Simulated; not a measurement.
# AlP (F-43m): further runs

One crystal, AlP, is run at these levels: PBEsol; tasks: band structure.

All numbers are computed with an electronic-structure code; they aren't measurements. Logs are shortened: lines on timing, memory, paths and dates and some standing lists are left out, and cuts for length are marked.

**Experimental background.**

A printed reference work, data compilation reports, for a bulk crystal of AlP at 4.2 K: band gap 2.505 eV (indirect).

The runs below are set against these values where they give the same quantity.

### 1 The structure

It takes space group F-43m (No. 216, cubic). The conventional cell has a = 5.451 Å, b = 5.451 Å, c = 5.451 Å, α = 90.00°, β = 90.00°, γ = 90.00°. Around P (site symmetry -43m) lie 4 Al at 2.36 Å. Al (site symmetry -43m) is surrounded by 4 P at 2.36 Å.

### 2 Band structure, PBEsol

File input.yaml:

```yaml
crystal:
  lattice:
    - [0.0, 2.7255, 2.7255]
    - [2.7255, 0.0, 2.7255]
    - [2.7255, 2.7255, 0.0]
  atoms:
    - { symbol: P, position: [0.75, 0.75, 0.75] }
    - { symbol: Al, position: [0.0, 0.0, 0.0] }
kpoints:
  mp_grid: { grid: [8, 8, 8] }
  band_path:
    path:
      - [0.0, 0.0, 0.0]
      - [0.5, 0.0, 0.5]
      - [0.5, 0.25, 0.75]
      - [0.375, 0.375, 0.75]
      - [0.0, 0.0, 0.0]
      - [0.5, 0.5, 0.5]
      - [0.625, 0.25, 0.625]
      - [0.5, 0.25, 0.75]
    npoints: 6
scf:
  occupations: { method: fermi_dirac, width: 0.05 }
hamiltonian:
  xc: pbesol
  pseudopotentials: { kind: all_electron, lapw: { basis_error: 0.001 } }
output:
  forces: true
  stress: true
  eigenvalues: true
```

Potentials or basis: all-electron LAPW, scalar-relativistic.

Run with:

```bash
$ dft run input.yaml --threads 1 --pin off --max-ram 3072MiB --backend cpu --events-out ev --progress --plain --runs-dir out
```

Standard output:

```text
Warning: RAYON_NUM_THREADS=1 ignored (pool sized by the plan → 1); use --threads N
LAPW: plane waves up to 7.567 Å⁻¹, error target 1.0e-3 eV per atom; small_component_spin mean_spin; Al in spheres of 1.211 Å, 11 of its electrons in bands, Dirac shells []; P in spheres of 1.150 Å, 13 of its electrons in bands, Dirac shells [] (how accurate: hamiltonian.pseudopotentials.lapw.basis_error, Limitations)
Engine: dft, x86_64-unknown-linux-gnu
Pseudopotentials: kind: all_electron
Pseudopotential: P, LAPW, valence charge 13, lapw/all_electron/scalar/gaussian/P, Koelling and Harmon's equation, gaussian nucleus
Pseudopotential: Al, LAPW, valence charge 11, lapw/all_electron/scalar/gaussian/Al, Koelling and Harmon's equation, gaussian nucleus
Functional definition: PBEsol
  exchange = pbesol_x
  correlation = pbesol_c
Crystal: 2 atoms, lattice volume = 40.492 Å³
Basis set: ecut = 218.1525754129513 eV, 307 PW (Γ), exchange–correlation at level 2
Bands: 16, of which v1, the nominal top of the filled ones, is band 12 counted from 1 (11 counted from 0)
Symmetry: 24 space group operations
Space group: F-43m (ITA 216), of the structure as read, at distance tolerance 3.4e-5 Å
k-points: 29 of 512 (time reversal used)
Non-local potential: P, projectors of the file, none
Non-local potential: Al, projectors of the file, none
Initial density: superposition of atomic densities (chi_scale 0.1, normalization cell, long waves kept (reshape's long-wave potential 0.00 eV rms))
Initial wavefunctions: plane waves of lowest kinetic energy (no species holds an atomic orbital)
Functional: x = pbesol(κ = 0.804, μ = 0.12345679012345678), c = pbesol(β = 0.046)
iter 1 solved again at ethr=4.81e-3 eV; its pass at ethr=1.00e-1 eV (dr2=1.16e0 eV) is discarded
SCF iter   1: F=—  HF=-15889.436459 eV  |F-HF|=—  |Δ(HF+E_count)|=         —  Δρ=4.42e-2  dr2=1.16e0  ethr=4.81e-3  ⟨swp⟩=2.0  Hψ=3372  notcnv=0
preconditioner: auto → none  [insulator: Δε(μ)=2.140 eV  Ē_g=10.245 eV  σ=0.050 eV  W_gap=1.00  n_scr=14 (ndim 8)  ℏωp=16.5 eV  f_vac=0.000  D(μ)=0.00/eV (n_scr^D=0)  ε∞_Penn≈3.6]
iter 2 solved again at ethr=2.86e-4 eV; its pass at ethr=4.81e-3 eV (dr2=6.87e-2 eV) is discarded
SCF iter   2: F=—  HF=-15889.092300 eV  |F-HF|=—  |Δ(HF+E_count)|=   3.44e-1  Δρ=1.50e-2  dr2=6.84e-2  ethr=2.86e-4  ⟨swp⟩=2.0  Hψ=2358  notcnv=0
SCF iter   3: F=—  HF=-15889.076389 eV  |F-HF|=—  |Δ(HF+E_count)|=         —  Δρ=5.76e-3  dr2=1.11e-2  ethr=2.85e-4  ⟨swp⟩=2.0  Hψ=1305  notcnv=0
the basis was enlarged: its passes take 230.2 KiB over the memory plan, 1 of 1 planned eigensolver slots
SCF iter   4: F=—  HF=-15889.074955 eV  |F-HF|=—  |Δ(HF+E_count)|=   1.43e-3  Δρ=4.32e-4  dr2=4.36e-5  ethr=4.63e-5  ⟨swp⟩=2.0  Hψ=1190  notcnv=0
SCF iter   5: F=—  HF=-15889.074972 eV  |F-HF|=—  |Δ(HF+E_count)|=   1.70e-5  Δρ=6.22e-5  dr2=9.29e-7  ethr=1.82e-7  ⟨swp⟩=3.0  Hψ=1272  notcnv=0
SCF iter   6: F=-15889.074973 eV  HF=-15889.074973 eV  |F-HF|=4.20e-8  |Δ(HF+E_count)|=   3.43e-7  Δρ=1.24e-5  dr2=3.76e-8  ethr=3.87e-9  ⟨swp⟩=2.9  Hψ=1248  notcnv=0
SCF 1 converged in 6 iterations: F = -15889.074973 eV  dr2 = 3.76e-8
NSCF: frozen V_eff on 43 k-points
SCF converged after 6 iterations
Free energy (F): -15889.074973 eV
Harris-Foulkes:  -15889.074973 eV  (|F-HF|=4.20e-8)
Internal energy: -15889.074973 eV  (E = F + TS)
E sigma→0 (E₀):  -15889.074973 eV
Entropy (-TS):   -0.000000 eV (-0.000 meV/atom)
Fermi energy:    7.016095 eV
--- Per-component energies (eV) ---
  E_band       = -1507.230695
  E_kinetic    = 15932.795299
  E_xc         = -1109.454602
  E_electrostatic = -30712.415669  (all electrons and nuclei)
  E_smearing   = -0.000000  (= −TS)
  E_closure    = 0.000000  (closes the sum)
  E_atoms      = -15878.092778  (free atoms, spherical and without spin; not in F)
  Σ components = -15889.074973   (vs F -15889.074973, Δ=0.00e0)
  Basis errors (estimates in eV, not in F): energy 4.9e-4 per atom: plane waves 4.4e-4 (2.7e-4 summed), levels above the bands 7.8e-59, relativity 6.6e-9, radial functions 4.4e-5, core shells 2.0e-13; eigenvalues (radial functions only) 1.3e-6; not estimated: angular momenta, meshes, grids; target (lapw.basis_error) 1.0e-3; muffin-tin radii Al 1.211 Å, P 1.150 Å
--- Forces (eV/Å), atoms counted from 1 ---
  atom   1  P      0.00000000    -0.00000000     0.00000000
  atom   2  Al    -0.00000000     0.00000000    -0.00000000
  max |Σ_I F_I| component: 9.25e-18 eV/Å
--- Stress (GPa, compression-positive) ---
        0.896041       0.000000      -0.000000
        0.000000       0.896041       0.000000
       -0.000000       0.000000       0.896041
  P = ⅓ Tr σ = 0.8960 GPa (8.960 kbar)
--- Band table (eV; the first three rows and the last of 29) ---
  k-point 0: bands = ["-160.1378", "-110.8660", "-110.8660", "-110.8660", "-95.7741", "-57.4527", "-57.4527", "-57.4527", "-5.2655", "6.2904", "6.2904", "6.2904", "9.5257", "10.7995", "10.7995", "10.7995"]
  k-point 1: bands = ["-160.1378", "-110.8660", "-110.8660", "-110.8660", "-95.7741", "-57.4528", "-57.4527", "-57.4527", "-5.0909", "5.0467", "6.1398", "6.1398", "9.9418", "11.0855", "11.0855", "11.3277"]
  k-point 2: bands = ["-160.1378", "-110.8660", "-110.8660", "-110.8660", "-95.7741", "-57.4529", "-57.4527", "-57.4527", "-4.5988", "3.0748", "5.8422", "5.8422", "9.5510", "11.3849", "11.3849", "13.1565"]
  k-point 28: bands = ["-160.1378", "-110.8660", "-110.8659", "-110.8659", "-95.7741", "-57.4530", "-57.4529", "-57.4529", "-2.8295", "1.3380", "3.0502", "3.4118", "10.5102", "12.2131", "12.3286", "12.5981"]
```

It took 3.5 s on 1 thread of Intel Xeon 6975P-C (Granite Rapids), shared host; peak memory 0.25 GiB.

Results:

```
Free energy             : -15889.0750 eV
Pressure                : 0.9 GPa
Band gap on the k mesh  : 1.43 eV, indirect (least direct gap 3.24 eV)
Band gap along the path : 1.43 eV, indirect (least direct gap 3.24 eV)
```

Levels at the corners of the path, in eV from the valence-band top:
```tsv
point	band 9	band 10	band 11	band 12	band 13	band 14	band 15	band 16
Γ	-11.56	0.00	0.00	0.00	3.24	4.51	4.51	4.51
X	-9.17	-5.36	-2.13	-2.13	1.43	2.37	11.03	11.03
W	-9.12	-4.95	-3.24	-2.88	4.22	5.92	6.04	6.31
K	-9.20	-5.06	-3.49	-1.76	2.31	5.04	8.41	8.69
Γ	-11.56	0.00	0.00	0.00	3.24	4.51	4.51	4.51
L	-9.85	-5.60	-0.77	-0.77	2.75	4.74	4.74	8.10
U	-9.20	-5.06	-3.49	-1.76	2.31	5.04	8.41	8.69
W	-9.12	-4.95	-3.24	-2.88	4.22	5.92	6.04	6.31
```

### 3 Band structure, PBEsol

Edit input.yaml of step 2 so:

```diff
@@ -25,3 +25,6 @@
   xc: pbesol
-  pseudopotentials: { kind: all_electron, lapw: { basis_error: 0.001 } }
+  pseudopotentials:
+    kind: all_electron
+    lapw: { basis_error: 0.001 }
+    relativity: none
 output:
```

Potentials or basis: all-electron LAPW, non-relativistic.

Run with:

```bash
$ dft run input.yaml --threads 1 --pin off --max-ram 3072MiB --backend cpu --events-out ev --progress --plain --runs-dir out
```

Standard output:

```text
Warning: RAYON_NUM_THREADS=1 ignored (pool sized by the plan → 1); use --threads N
LAPW: plane waves up to 7.568 Å⁻¹, error target 1.0e-3 eV per atom; Al in spheres of 1.211 Å, 11 of its electrons in bands, Dirac shells []; P in spheres of 1.150 Å, 13 of its electrons in bands, Dirac shells [] (how accurate: hamiltonian.pseudopotentials.lapw.basis_error, Limitations)
Engine: dft, x86_64-unknown-linux-gnu
Pseudopotentials: kind: all_electron
Pseudopotential: P, LAPW, valence charge 13, lapw/all_electron/none/P, Schrödinger's equation, point nucleus
Pseudopotential: Al, LAPW, valence charge 11, lapw/all_electron/none/Al, Schrödinger's equation, point nucleus
Functional definition: PBEsol
  exchange = pbesol_x
  correlation = pbesol_c
Crystal: 2 atoms, lattice volume = 40.492 Å³
[... 36 lines left out ...]
  E_atoms      = -15842.479636  (free atoms, spherical and without spin; not in F)
  Σ components = -15853.511156   (vs F -15853.511156, Δ=0.00e0)
  Basis errors (estimates in eV, not in F): energy 4.9e-4 per atom: plane waves 4.4e-4 (2.7e-4 summed), levels above the bands 9.2e-59, relativity 0.0e0, radial functions 4.5e-5, core shells 2.0e-13; eigenvalues (radial functions only) 1.3e-6; not estimated: angular momenta, meshes, grids; target (lapw.basis_error) 1.0e-3; muffin-tin radii Al 1.211 Å, P 1.150 Å
--- Forces (eV/Å), atoms counted from 1 ---
  atom   1  P      0.00000000     0.00000000    -0.00000000
  atom   2  Al    -0.00000000     0.00000000    -0.00000000
  max |Σ_I F_I| component: 3.24e-17 eV/Å
--- Stress (GPa, compression-positive) ---
        0.968617      -0.000000      -0.000000
       -0.000000       0.968617       0.000000
       -0.000000       0.000000       0.968617
  P = ⅓ Tr σ = 0.9686 GPa (9.686 kbar)
--- Band table (eV; the first three rows and the last of 29) ---
  k-point 0: bands = ["-159.2030", "-110.8743", "-110.8743", "-110.8743", "-95.3071", "-57.4730", "-57.4730", "-57.4730", "-5.2032", "6.2947", "6.2947", "6.2947", "9.6271", "10.8039", "10.8039", "10.8039"]
  k-point 1: bands = ["-159.2030", "-110.8743", "-110.8743", "-110.8743", "-95.3071", "-57.4731", "-57.4730", "-57.4730", "-5.0280", "5.0660", "6.1442", "6.1442", "10.0058", "11.0899", "11.0899", "11.3579"]
  k-point 2: bands = ["-159.2030", "-110.8743", "-110.8743", "-110.8743", "-95.3071", "-57.4732", "-57.4731", "-57.4731", "-4.5339", "3.0997", "5.8467", "5.8467", "9.6025", "11.3890", "11.3890", "13.1903"]
  k-point 28: bands = ["-159.2030", "-110.8743", "-110.8743", "-110.8743", "-95.3071", "-57.4733", "-57.4733", "-57.4732", "-2.7490", "1.3675", "3.0555", "3.4173", "10.5151", "12.2388", "12.3313", "12.6215"]
```

bands.tsv:

```text
# k_distance	band_0	band_1	band_2	band_3	band_4	band_5	band_6	band_7	band_8	band_9	band_10	band_11	band_12	band_13	band_14	band_15
# fermi_ev = 7.026498
# lock_threshold_ev = 1e-6
[... 15 lines left out ...]
0.768444	-166.229531	-117.900824	-117.900824	-117.900820	-102.333615	-64.499828	-64.499666	-64.499666	-10.717780	-4.749110	-2.486335	-2.486335	1.379112	2.364077	7.683095	7.683096
0.960555	-166.229529	-117.900813	-117.900813	-117.900809	-102.333609	-64.499881	-64.499680	-64.499680	-10.115013	-5.672565	-2.768682	-2.768682	0.892098	1.821837	9.136126	9.136126
[... 35 lines left out ...]
5.402824	-166.229529	-117.900813	-117.900808	-117.900806	-102.333607	-64.499826	-64.499769	-64.499681	-9.783300	-5.667643	-3.998019	-3.528649	3.354919	4.809635	5.709763	5.787101
5.470745	-166.229528	-117.900809	-117.900802	-117.900797	-102.333606	-64.499818	-64.499763	-64.499670	-9.775495	-5.658994	-3.970967	-3.609204	3.488608	5.212315	5.304760	5.594973
```

Wall time 3.2 s (1 thread of Intel Xeon 6975P-C (Granite Rapids), shared host); peak memory 0.26 GiB.

Results:

```yaml
Free_energy: -15853.5112 eV
Pressure: 1.0 GPa
Band_gap_on_the_k_mesh: 1.44 eV, indirect (least direct gap 3.33 eV)
Band_gap_along_the_path: 1.44 eV, indirect (least direct gap 3.33 eV)
```

Levels at the corners of the path, in eV from the valence-band top:
```tsv
point	band 9	band 10	band 11	band 12	band 13	band 14	band 15	band 16
Γ	-11.50	0.00	0.00	0.00	3.33	4.51	4.51	4.51
X	-9.10	-5.34	-2.13	-2.13	1.44	2.38	11.04	11.04
W	-9.04	-4.93	-3.24	-2.88	4.22	5.94	6.04	6.33
K	-9.13	-5.04	-3.49	-1.76	2.33	5.05	8.41	8.70
Γ	-11.50	0.00	0.00	0.00	3.33	4.51	4.51	4.51
L	-9.78	-5.59	-0.77	-0.77	2.80	4.74	4.74	8.10
U	-9.13	-5.04	-3.49	-1.76	2.33	5.05	8.41	8.70
W	-9.04	-4.93	-3.24	-2.88	4.22	5.94	6.04	6.33
```

### 4 Band structure, PBEsol

Edit input.yaml of step 3 so:

```diff
@@ -25,6 +25,3 @@
   xc: pbesol
-  pseudopotentials:
-    kind: all_electron
-    lapw: { basis_error: 0.001 }
-    relativity: none
+  pseudopotentials: { kind: all_electron, datasets: crystal }
 output:
```

Potentials or basis: all-electron PAW datasets made for the crystal.

Run with:

```bash
$ dft run input.yaml --threads 1 --pin off --max-ram 3072MiB --backend cpu --events-out ev --progress --plain --runs-dir out
```

It took 4.1 s on 1 thread of Intel Xeon 6975P-C (Granite Rapids), shared host; peak memory 0.38 GiB.

The run converged. Its results:

| Quantity | Value |
| --- | --- |
| Free energy | -15889.0758 eV |
| Pressure | 0.9 GPa |
| Band gap on the k mesh | 1.43 eV, indirect (least direct gap 3.24 eV) |
| Band gap along the path | 1.43 eV, indirect (least direct gap 3.24 eV) |

Levels at the corners of the path, in eV from the valence-band top:
```
point  band 1  band 2  band 3  band 4  band 5  band 6  band 7  band 8
    Γ  -11.56    0.00    0.00    0.00    3.24    4.51    4.51    4.51
    X   -9.17   -5.36   -2.13   -2.13    1.43    2.37   11.03   11.03
    W   -9.12   -4.95   -3.24   -2.88    4.22    5.92    6.04    6.31
    K   -9.20   -5.06   -3.49   -1.76    2.31    5.04    8.41    8.69
    Γ  -11.56    0.00    0.00    0.00    3.24    4.51    4.51    4.51
    L   -9.85   -5.60   -0.77   -0.77    2.75    4.74    4.74    8.10
    U   -9.20   -5.06   -3.49   -1.76    2.31    5.04    8.41    8.69
    W   -9.12   -4.95   -3.24   -2.88    4.22    5.92    6.04    6.31
```

### 5 The runs side by side

```tsv
potentials or basis	cutoff (eV)	basis error allowed	gap on the mesh (eV)	pressure (GPa)
all-electron LAPW, scalar-relativistic	218	0.001 eV/atom	1.43	0.9
all-electron LAPW, non-relativistic	218	0.001 eV/atom	1.44	1.0
all-electron PAW datasets made for the crystal	180	-	1.43	0.9
```

Alike in all rows: task band structure; level PBEsol; no spin polarisation; cell as given; k mesh 8 × 8 × 8; smearing fermi-dirac 0.05 eV.

Compare energies only between runs with the same functional and basis.

### 6 Comparison with measurements

Step 2. Against the measured gap of AlP, 2.505 eV (indirect; 4.2 K; a printed reference work, data compilation), the calculated 1.43 eV is off by -1.07 eV. The value is that of PBEsol, without temperature or zero-point motion. Semilocal functionals fall short of measured gaps as a rule.

Step 3. Against the measured gap of AlP, 2.505 eV (indirect; 4.2 K; a printed reference work, data compilation), the calculated 1.44 eV is off by -1.06 eV. The value is that of PBEsol, without temperature or zero-point motion. Semilocal functionals fall short of measured gaps as a rule.

Step 4. Measured gap of AlP: 2.505 eV (indirect; 4.2 K; a printed reference work, data compilation). This calculation gives 1.43 eV (-1.07 eV). The value is that of PBEsol, without temperature or zero-point motion. Semilocal functionals fall short of measured gaps as a rule.
